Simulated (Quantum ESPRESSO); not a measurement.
# TiRh (Pm-3m) in Quantum ESPRESSO: settings compared

One crystal, TiRh, is run at these levels: PBEsol, PBE, LDA; tasks: phonon dispersion, energy-loss spectrum, phonons.

All numbers are computed with Quantum ESPRESSO 7.5; they aren't measurements. Logs are shortened: lines on timing, memory, paths and dates and some standing lists are left out, and cuts for length are marked.

## 1. Starting point

The structure is cubic, space group Pm-3m (No. 221). The conventional cell has a = 3.115 Å, b = 3.115 Å, c = 3.115 Å, α = 90.00°, β = 90.00°, γ = 90.00°. Around Rh (site symmetry m-3m) lie 8 Ti at 2.70 Å. Around Ti (site symmetry m-3m) lie 8 Rh at 2.70 Å.

The cell comes from a database or a generator and needn't be the stable form of this composition.

## 2. Phonon dispersion, PBEsol

pw.in

```
&CONTROL
  calculation = 'scf'
  prefix = 'pwscf'
  outdir = './tmp'
  pseudo_dir = './pseudo'
  tprnfor = .true.
  tstress = .true.
  disk_io = 'low'
/
&SYSTEM
  ibrav = 0
  nat = 2
  ntyp = 2
  ecutwfc = 45
  ecutrho = 360
  nbnd = 21
  occupations = 'smearing'
  smearing = 'gaussian'
  degauss = 0.01999163
/
&ELECTRONS
  conv_thr = 4d-10
  electron_maxstep = 120
  mixing_beta = 0.5
/
ATOMIC_SPECIES
Rh   102.9055 rh_pbesol_v1.4.uspp.F.UPF
Ti    47.8670 ti_pbesol_v1.4.uspp.F.UPF
CELL_PARAMETERS angstrom
   3.1152020000    0.0000000000    0.0000000000
   0.0000000000    3.1152020000    0.0000000000
   0.0000000000    0.0000000000    3.1152020000
ATOMIC_POSITIONS crystal
Rh     0.0000000000    0.0000000000    0.0000000000
Ti     0.5000000000    0.5000000000    0.5000000000
K_POINTS automatic
6 6 6 0 0 0
```

relax.in

```
&CONTROL
  calculation = 'vc-relax'
  prefix = 'pwscf'
  outdir = './tmp'
  pseudo_dir = './pseudo'
  tprnfor = .true.
  tstress = .true.
  disk_io = 'low'
  nstep = 40
  forc_conv_thr = 0.0001
  etot_conv_thr = 1d-06
/
&SYSTEM
  ibrav = 0
  nat = 2
  ntyp = 2
  ecutwfc = 45
  ecutrho = 360
  nbnd = 21
  occupations = 'smearing'
  smearing = 'gaussian'
  degauss = 0.01999163
/
&ELECTRONS
  conv_thr = 4d-10
  electron_maxstep = 120
  mixing_beta = 0.5
/
&IONS
  ion_dynamics = 'bfgs'
/
&CELL
  cell_dynamics = 'bfgs'
  press = 0
  press_conv_thr = 0.2
/
ATOMIC_SPECIES
Rh   102.9055 rh_pbesol_v1.4.uspp.F.UPF
Ti    47.8670 ti_pbesol_v1.4.uspp.F.UPF
CELL_PARAMETERS angstrom
   3.1152020000    0.0000000000    0.0000000000
   0.0000000000    3.1152020000    0.0000000000
   0.0000000000    0.0000000000    3.1152020000
ATOMIC_POSITIONS crystal
Rh     0.0000000000    0.0000000000    0.0000000000
Ti     0.5000000000    0.5000000000    0.5000000000
K_POINTS automatic
6 6 6 0 0 0
```

scf2.in

```
&CONTROL
  calculation = 'scf'
  prefix = 'pwscf'
  outdir = './tmp'
  pseudo_dir = './pseudo'
  tprnfor = .true.
  tstress = .true.
  disk_io = 'low'
/
&SYSTEM
  ibrav = 0
  nat = 2
  ntyp = 2
  ecutwfc = 45
  ecutrho = 360
  nbnd = 21
  occupations = 'smearing'
  smearing = 'gaussian'
  degauss = 0.01999163
/
&ELECTRONS
  conv_thr = 1d-13
  electron_maxstep = 120
  mixing_beta = 0.5
  startingpot = 'file'
  startingwfc = 'file'
/
ATOMIC_SPECIES
Rh   102.9055 rh_pbesol_v1.4.uspp.F.UPF
Ti    47.8670 ti_pbesol_v1.4.uspp.F.UPF
CELL_PARAMETERS angstrom
   3.0736382300    0.0000000000    0.0000000000
   0.0000000000    3.0736382300    0.0000000000
   0.0000000000    0.0000000000    3.0736382300
ATOMIC_POSITIONS crystal
Rh     0.0000000000    0.0000000000    0.0000000000
Ti     0.5000000000    0.5000000000    0.5000000000
K_POINTS automatic
6 6 6 0 0 0
```

ph.in

```
phonon_bands of TiRh
&INPUTPH
  prefix = 'pwscf'
  outdir = './tmp'
  tr2_ph = 1d-18
  fildyn = 'dyn'
  niter_ph = 90
  alpha_mix(1) = 0.4
  ldisp = .true.
  nq1 = 2
  nq2 = 2
  nq3 = 2
/
```

q2r.in

```
&INPUT
  fildyn = 'dyn'
  zasr = 'crystal'
  flfrc = 'fc'
/
```

matdyn.in

```
&INPUT
  asr = 'crystal'
  flfrc = 'fc'
  flfrq = 'freq'
  q_in_cryst_coord = .true.
  flvec = ' '
/
80
 0.0000000000  0.0000000000  0.0000000000
 0.0000000000  0.0500000000  0.0000000000
 0.0000000000  0.1000000000  0.0000000000
 0.0000000000  0.1500000000  0.0000000000
 0.0000000000  0.2000000000  0.0000000000
 0.0000000000  0.2500000000  0.0000000000
 0.0000000000  0.3000000000  0.0000000000
 0.0000000000  0.3500000000  0.0000000000
 0.0000000000  0.4000000000  0.0000000000
 0.0000000000  0.4500000000  0.0000000000
 0.0000000000  0.5000000000  0.0000000000
 0.0500000000  0.5000000000  0.0000000000
 0.1000000000  0.5000000000  0.0000000000
 0.1500000000  0.5000000000  0.0000000000
 0.2000000000  0.5000000000  0.0000000000
 0.2500000000  0.5000000000  0.0000000000
 0.3000000000  0.5000000000  0.0000000000
 0.3500000000  0.5000000000  0.0000000000
 0.4000000000  0.5000000000  0.0000000000
 0.4500000000  0.5000000000  0.0000000000
 0.5000000000  0.5000000000  0.0000000000
 0.4642857143  0.4642857143  0.0000000000
 0.4285714286  0.4285714286  0.0000000000
 0.3928571429  0.3928571429  0.0000000000
 0.3571428571  0.3571428571  0.0000000000
 0.3214285714  0.3214285714  0.0000000000
 0.2857142857  0.2857142857  0.0000000000
 0.2500000000  0.2500000000  0.0000000000
 0.2142857143  0.2142857143  0.0000000000
 0.1785714286  0.1785714286  0.0000000000
 0.1428571429  0.1428571429  0.0000000000
 0.1071428571  0.1071428571  0.0000000000
 0.0714285714  0.0714285714  0.0000000000
 0.0357142857  0.0357142857  0.0000000000
 0.0000000000  0.0000000000  0.0000000000
 0.0277777778  0.0277777778  0.0277777778
 0.0555555556  0.0555555556  0.0555555556
 0.0833333333  0.0833333333  0.0833333333
 0.1111111111  0.1111111111  0.1111111111
 0.1388888889  0.1388888889  0.1388888889
 0.1666666667  0.1666666667  0.1666666667
 0.1944444444  0.1944444444  0.1944444444
 0.2222222222  0.2222222222  0.2222222222
 0.2500000000  0.2500000000  0.2500000000
 0.2777777778  0.2777777778  0.2777777778
 0.3055555556  0.3055555556  0.3055555556
 0.3333333333  0.3333333333  0.3333333333
 0.3611111111  0.3611111111  0.3611111111
 0.3888888889  0.3888888889  0.3888888889
 0.4166666667  0.4166666667  0.4166666667
 0.4444444444  0.4444444444  0.4444444444
 0.4722222222  0.4722222222  0.4722222222
 0.5000000000  0.5000000000  0.5000000000
 0.4666666667  0.5000000000  0.4666666667
 0.4333333333  0.5000000000  0.4333333333
 0.4000000000  0.5000000000  0.4000000000
 0.3666666667  0.5000000000  0.3666666667
 0.3333333333  0.5000000000  0.3333333333
 0.3000000000  0.5000000000  0.3000000000
 0.2666666667  0.5000000000  0.2666666667
 0.2333333333  0.5000000000  0.2333333333
 0.2000000000  0.5000000000  0.2000000000
 0.1666666667  0.5000000000  0.1666666667
 0.1333333333  0.5000000000  0.1333333333
 0.1000000000  0.5000000000  0.1000000000
 0.0666666667  0.5000000000  0.0666666667
 0.0333333333  0.5000000000  0.0333333333
 0.0000000000  0.5000000000  0.0000000000
 0.5000000000  0.5000000000  0.0000000000
 0.5000000000  0.5000000000  0.0454545455
 0.5000000000  0.5000000000  0.0909090909
 0.5000000000  0.5000000000  0.1363636364
 0.5000000000  0.5000000000  0.1818181818
 0.5000000000  0.5000000000  0.2272727273
 0.5000000000  0.5000000000  0.2727272727
 0.5000000000  0.5000000000  0.3181818182
 0.5000000000  0.5000000000  0.3636363636
 0.5000000000  0.5000000000  0.4090909091
 0.5000000000  0.5000000000  0.4545454545
 0.5000000000  0.5000000000  0.5000000000
```

matdyn_dos.in

```
&INPUT
  asr = 'crystal'
  flfrc = 'fc'
  dos = .true.
  fldos = 'phdos'
  nk1 = 9
  nk2 = 9
  nk3 = 9
  deltaE = 1
  flvec = ' '
  flfrq = ' '
/
```

matdyn_mesh.in

```
&INPUT
  asr = 'crystal'
  flfrc = 'fc'
  flfrq = 'mesh'
  q_in_cryst_coord = .true.
  flvec = ' '
/
512
 0.06250000  0.06250000  0.06250000
 0.06250000  0.06250000  0.18750000
 0.06250000  0.06250000  0.31250000
[... 509 further points of the even 8 x 8 x 8 mesh, shifted by half a step ...]
```

Potentials or basis: GBRV 1.5 PBEsol.

Run with:

```console
> OMP_NUM_THREADS=1 pw.x -in pw.in > pw.out
> OMP_NUM_THREADS=1 pw.x -in relax.in > relax.out
> OMP_NUM_THREADS=1 pw.x -in scf2.in > scf2.out
> OMP_NUM_THREADS=1 ph.x -in ph.in > ph.out
> OMP_NUM_THREADS=1 q2r.x -in q2r.in > q2r.out
> OMP_NUM_THREADS=1 matdyn.x -in matdyn.in > matdyn.out
> OMP_NUM_THREADS=1 matdyn.x -in matdyn_dos.in > matdyn_dos.out
> OMP_NUM_THREADS=1 matdyn.x -in matdyn_mesh.in > matdyn_mesh.out
```

pw.out:

```text
This program is part of the open-source Quantum ESPRESSO suite
     for quantum simulation of materials; please cite
[... 9 lines left out ...]
     --------------------
     sticks:   dense  smooth     PW     G-vecs:    dense   smooth      PW
     Sum         989     497    161                23583     8385    1551

     Using Slab Decomposition

     bravais-lattice index     =            0
     lattice parameter (alat)  =       5.8869  a.u.
     unit-cell volume          =     204.0118 (a.u.)^3
     number of atoms/cell      =            2
     number of atomic types    =            2
     number of electrons       =        27.00
     number of Kohn-Sham states=           21
     kinetic-energy cutoff     =      45.0000  Ry
     charge density cutoff     =     360.0000  Ry
     scf convergence threshold =      4.0E-10
     mixing beta               =       0.5000
     number of iterations used =            8  plain     mixing
     Exchange-correlation= SLA  PW   PSX  PSC
                           (   1   4  10   8   0   0   0)

     celldm(1)=   5.886879  celldm(2)=   0.000000  celldm(3)=   0.000000
     celldm(4)=   0.000000  celldm(5)=   0.000000  celldm(6)=   0.000000

     crystal axes: (cart. coord. in units of alat)
               a(1) = (   1.000000   0.000000   0.000000 )
               a(2) = (   0.000000   1.000000   0.000000 )
               a(3) = (   0.000000   0.000000   1.000000 )

     reciprocal axes: (cart. coord. in units 2 pi/alat)
               b(1) = (  1.000000  0.000000  0.000000 )
               b(2) = (  0.000000  1.000000  0.000000 )
               b(3) = (  0.000000  0.000000  1.000000 )

     PseudoPot. # 1 for Rh read from file:
     rh_pbesol_v1.4.uspp.F.UPF
     Pseudo is Ultrasoft + core correction, Zval = 15.0
     Generated by new atomic code, or converted to UPF format
     Using radial grid of  969 points,  7 beta functions with:
                l(1) =   0
                l(2) =   0
                l(3) =   1
                l(4) =   1
                l(5) =   2
                l(6) =   2
                l(7) =   2
     Q(r) pseudized with  8 coefficients,  rinner =    1.200   1.200   1.200
                                                       1.200   1.200

     PseudoPot. # 2 for Ti read from file:
     ti_pbesol_v1.4.uspp.F.UPF
     Pseudo is Ultrasoft + core correction, Zval = 12.0
     Generated by new atomic code, or converted to UPF format
     Using radial grid of  851 points,  6 beta functions with:
                l(1) =   0
                l(2) =   0
                l(3) =   1
                l(4) =   1
                l(5) =   2
                l(6) =   2
     Q(r) pseudized with  6 coefficients,  rinner =    1.000   1.000   1.000
                                                       1.000   1.000

     atomic species   valence    mass     pseudopotential
     Rh               15.00   102.90550     Rh( 1.00)
     Ti               12.00    47.86700     Ti( 1.00)

     48 Sym. Ops., with inversion, found

   Cartesian axes

     site n.     atom                  positions (alat units)
         1        Rh     tau(   1) = (   0.0000000   0.0000000   0.0000000  )
         2        Ti     tau(   2) = (   0.5000000   0.5000000   0.5000000  )

     number of k points=    20  Gaussian smearing, width (Ry)=  0.0200
                       cart. coord. in units 2pi/alat
        k(    1) = (   0.0000000   0.0000000   0.0000000), wk =   0.0092593
        k(    2) = (   0.0000000   0.0000000   0.1666667), wk =   0.0555556
        k(    3) = (   0.0000000   0.0000000   0.3333333), wk =   0.0555556
        k(    4) = (   0.0000000   0.0000000  -0.5000000), wk =   0.0277778
        k(    5) = (   0.0000000   0.1666667   0.1666667), wk =   0.1111111
        k(    6) = (   0.0000000   0.1666667   0.3333333), wk =   0.2222222
[... 12 lines left out ...]
        k(   19) = (   0.3333333  -0.5000000  -0.5000000), wk =   0.0555556
        k(   20) = (  -0.5000000  -0.5000000  -0.5000000), wk =   0.0092593

     Dense  grid:    23583 G-vectors     FFT dimensions: (  36,  36,  36)

     Smooth grid:     8385 G-vectors     FFT dimensions: (  25,  25,  25)

     Check: negative core charge=   -0.000008

     Initial potential from superposition of free atoms

     starting charge      25.4999, renormalised to      27.0000

     negative rho (up, down):  5.775E-02 0.000E+00
     Starting wfcs are   22 randomized atomic wfcs

     Self-consistent Calculation

     iteration #  1     ecut=    45.00 Ry     beta= 0.50
     Davidson diagonalization with overlap
     ethr =  1.00E-02,  avg # of iterations =  2.5

     negative rho (up, down):  6.363E-02 0.000E+00

     total energy              =    -285.97288714 Ry
     estimated scf accuracy    <       7.93472506 Ry

     iteration #  2     ecut=    45.00 Ry     beta= 0.50
     Davidson diagonalization with overlap
     ethr =  1.00E-02,  avg # of iterations =  2.8
[... 141 lines left out ...]
     iteration # 18     ecut=    45.00 Ry     beta= 0.50
     Davidson diagonalization with overlap
     ethr =  5.67E-11,  avg # of iterations =  1.1

     negative rho (up, down):  5.733E-02 0.000E+00

     End of self-consistent calculation

          k = 0.0000 0.0000 0.0000 (  1021 PWs)   bands (ev):

   -39.6322 -28.9843 -28.9843 -28.9843 -15.8715 -15.8715 -15.8715  10.2200
    12.5929  12.5929  15.4066  15.4066  15.4066  18.5012  18.5012  20.1640
    20.1640  20.1640  26.2456  26.2456  26.2456

          k = 0.0000 0.0000 0.1667 (  1029 PWs)   bands (ev):

   -39.6283 -29.0035 -28.9819 -28.9819 -15.9240 -15.8702 -15.8702  10.7481
    12.8251  12.9316  15.3249  15.3249  15.5437  18.1083  18.6341  19.4649
    19.4649  19.9526  24.3917  27.5848  27.5848
[... 37 lines left out ...]
          k = 0.0000 0.3333-0.5000 (  1046 PWs)   bands (ev):

   -39.6012 -29.0632 -29.0419 -28.9692 -16.0453 -15.9926 -15.8510  12.7644
    12.8446  14.3420  14.4551  15.5577  17.1481  17.5107  18.4661  19.0686
    19.9664  20.1475  20.5777  26.9705  27.9632

          k = 0.0000-0.5000-0.5000 (  1056 PWs)   bands (ev):

   -39.5961 -29.0641 -29.0641 -28.9673 -16.0341 -16.0341 -15.8459  12.4632
    12.6927  14.1321  14.1321  16.8974  17.6661  18.3954  18.3954  18.8983
    20.0481  20.4093  20.4093  25.8597  26.8959

          k = 0.1667 0.1667 0.1667 (  1057 PWs)   bands (ev):

   -39.6198 -29.0017 -29.0017 -28.9973 -15.9252 -15.9120 -15.9120  11.6873
    13.4010  13.4010  14.9156  14.9156  15.4844  18.3957  18.3957  18.5297
    19.4996  19.4996  26.0737  26.0737  26.8181
[... 19 lines left out ...]
          k = 0.1667 0.3333-0.5000 (  1042 PWs)   bands (ev):

   -39.5966 -29.0610 -29.0390 -28.9906 -16.0430 -15.9920 -15.8975  13.0160
    13.3979  14.1411  14.2826  15.3793  16.7694  17.5213  18.2359  18.7619
    19.9139  21.4139  21.6730  26.9582  27.9547

          k = 0.1667-0.5000-0.5000 (  1032 PWs)   bands (ev):

   -39.5915 -29.0608 -29.0608 -28.9884 -16.0347 -16.0347 -15.8941  12.7703
    13.2480  14.0228  14.0228  16.9129  17.3843  17.3843  17.6665  19.1315
    20.0648  21.8823  21.8823  25.7213  26.7814

          k = 0.3333 0.3333 0.3333 (  1033 PWs)   bands (ev):

   -39.5919 -29.0358 -29.0351 -29.0351 -15.9943 -15.9943 -15.9905  13.5047
    13.9879  13.9879  14.8839  14.9589  14.9589  18.0210  18.0210  19.4608
    19.4608  21.6463  25.5366  25.5366  26.5589

          k = 0.3333 0.3333-0.5000 (  1042 PWs)   bands (ev):

   -39.5872 -29.0566 -29.0342 -29.0321 -16.0383 -15.9943 -15.9862  13.3813
    13.8588  13.9302  14.9091  14.9532  16.3610  17.3311  17.8247  19.4364
    19.9222  23.2233  23.3213  27.0176  27.7561

          k = 0.3333-0.5000-0.5000 (  1032 PWs)   bands (ev):

   -39.5825 -29.0543 -29.0543 -29.0302 -16.0360 -16.0360 -15.9894  13.4063
    13.8240  13.8240  14.6814  16.3181  16.3181  16.9442  17.4843  19.7225
    20.0983  24.3252  24.3252  25.5405  26.6974

          k =-0.5000-0.5000-0.5000 (  1064 PWs)   bands (ev):

   -39.5779 -29.0511 -29.0511 -29.0511 -16.0366 -16.0366 -16.0366  13.7349
    13.7349  13.7349  15.9240  15.9240  15.9240  16.9599  16.9599  20.1152
    20.1152  25.7262  27.0417  27.0419  27.0419

     the Fermi energy is    17.6666 ev

!    total energy              =    -290.41453772 Ry
     estimated scf accuracy    <          3.0E-10 Ry
     smearing contrib. (-TS)   =      -0.00677562 Ry
     internal energy E=F+TS    =    -290.40776210 Ry

     The total energy is F=E-TS. E is the sum of the following terms:
     one-electron contribution =     -65.74075366 Ry
     hartree contribution      =      49.86214135 Ry
     xc contribution           =     -47.64155634 Ry
     ewald contribution        =    -226.88759345 Ry

     convergence has been achieved in  18 iterations

     negative rho (up, down):  5.733E-02 0.000E+00

     Forces acting on atoms (cartesian axes, Ry/au):

     atom    1 type  1   force =     0.00000000    0.00000000    0.00000000
     atom    2 type  2   force =     0.00000000    0.00000000    0.00000000

     Total force =     0.000000     Total SCF correction =     0.000000

     Computing stress (Cartesian axis) and pressure

     negative rho (up, down):  5.733E-02 0.000E+00
          total   stress  (Ry/bohr**3)                   (kbar)     P=      -76.58
  -0.00052055   0.00000000   0.00000000          -76.58        0.00        0.00
   0.00000000  -0.00052055   0.00000000            0.00      -76.58        0.00
   0.00000000   0.00000000  -0.00052055            0.00        0.00      -76.58

=------------------------------------------------------------------------------=
   JOB DONE.
=------------------------------------------------------------------------------=
```

Run time: 13 min. Hardware: 1 thread of Arm Neoverse V1, shared host; peak memory 0.15 GiB.

What came out:

| Item | Value |
| --- | --- |
| Free energy | -3951.3205 eV |
| Relaxed volume | 14.52 Å³/atom |
| Relaxed cell | a = 3.074 Å, b = 3.074 Å, c = 3.074 Å, α = 90.00°, β = 90.00°, γ = 90.00° |
| Space group after relaxing (to 0.05 Å) | Pm-3m (No. 221) |
| Pressure after relaxing | 0.0 GPa |
| Band gap on the k mesh | none (metal or under the smearing width) |
| Highest phonon frequency | 277 cm⁻¹ |
| Zero-point energy | 0.028 eV/atom |

The path:
```csv
step,energy change (eV),largest force (eV/Å),pressure (GPa),volume (Å³)
1,0.0000,0.0000,-7.66,30.23
2,-0.0295,0.0000,-0.21,29.07
3,-0.0296,0.0000,0.02,29.04
4,-0.0296,0.0000,0.00,29.04
```

Final structure:
```
CELL_PARAMETERS angstrom
3.07364 0.00000 0.00000
0.00000 3.07364 0.00000
0.00000 0.00000 3.07364
ATOMIC_POSITIONS crystal
Rh 0.00000 0.00000 0.00000
Ti 0.50000 0.50000 0.50000
```

Levels at points of the mesh, in eV from the Fermi level:
```csv
k point,band 9,band 10,band 11,band 12,band 13,band 14,band 15,band 16,band 17,band 18
"(0.00, 0.00, 0.00)",-5.38,-5.38,-2.39,-2.39,-2.39,0.87,0.87,2.64,2.64,2.64
"(0.00, 0.00, -0.50)",-4.07,-3.59,-2.68,-2.68,-1.70,-1.15,0.35,0.35,0.63,1.63
"(0.00, -0.50, -0.50)",-5.24,-3.74,-3.74,-0.80,0.01,0.78,0.78,1.29,2.51,2.91
"(-0.50, -0.50, -0.50)",-4.12,-4.12,-1.85,-1.85,-1.85,-0.73,-0.73,2.58,2.58,8.42
```

Phonon frequencies in cm⁻¹ (negative: imaginary):
```
              q point             frequencies
(0.000, 0.000, 0.000)       0 0 0 189 189 189
(0.000, 0.350, 0.000)   75 75 132 175 175 259
(0.200, 0.500, 0.000)   78 85 112 170 207 267
(0.464, 0.464, 0.000)    60 73 75 169 248 249
(0.214, 0.214, 0.000)   62 67 112 178 206 225
(0.028, 0.028, 0.028)    14 14 25 188 189 189
(0.222, 0.222, 0.222)   77 77 101 207 218 218
(0.417, 0.417, 0.417)    93 99 99 247 247 249
(0.367, 0.500, 0.367)    88 96 99 238 243 252
(0.133, 0.500, 0.133)   78 88 113 182 196 268
(0.500, 0.500, 0.091)    64 76 76 177 249 249
(0.500, 0.500, 0.409)  99 100 100 247 252 252
```

Phonon frequencies at the corners of the path (cm⁻¹, interpolated; i marks imaginary ones):
| point | frequencies |
| --- | --- |
| Γ | 0 0 0 189 189 189 |
| X | 86 86 143 170 170 277 |
| M | 59 73 73 169 249 249 |
| R | 102 102 102 252 252 252 |

Phonon states per cell in windows of 20 cm⁻¹ (negative: imaginary):
```tsv
from (cm⁻¹)	total	Rh	Ti
0	0.00	0.00	0.00
20	0.02	0.02	0.01
40	0.11	0.09	0.03
60	1.16	1.06	0.10
80	1.17	1.09	0.08
100	0.44	0.40	0.04
120	0.08	0.07	0.01
140	0.00	0.00	0.00
160	0.31	0.01	0.30
180	0.69	0.08	0.61
200	0.49	0.05	0.44
220	0.56	0.05	0.51
240	0.81	0.06	0.75
260	0.12	0.00	0.12
```

Harmonic thermodynamics per atom at this volume (zero-point energy 28.1 meV, Debye temperature from the second moment 310 K):
| T (K) | free energy (meV) | entropy (k_B) | heat capacity Cv (k_B) |
| --- | --- | --- | --- |
| 50 | 27.4 | 0.56 | 1.07 |
| 100 | 22.7 | 1.63 | 2.03 |
| 200 | 0.9 | 3.29 | 2.68 |
| 298.15 | -31.9 | 4.40 | 2.85 |
| 500 | -122.5 | 5.90 | 2.94 |
| 800 | -294.4 | 7.29 | 2.98 |

Caveat: the k mesh is coarse; the mesh is thin for the phonons of a metal; the q mesh is small, so phonon branches between its points and thermal values are rough.

(Continued in part 2 of 2.)
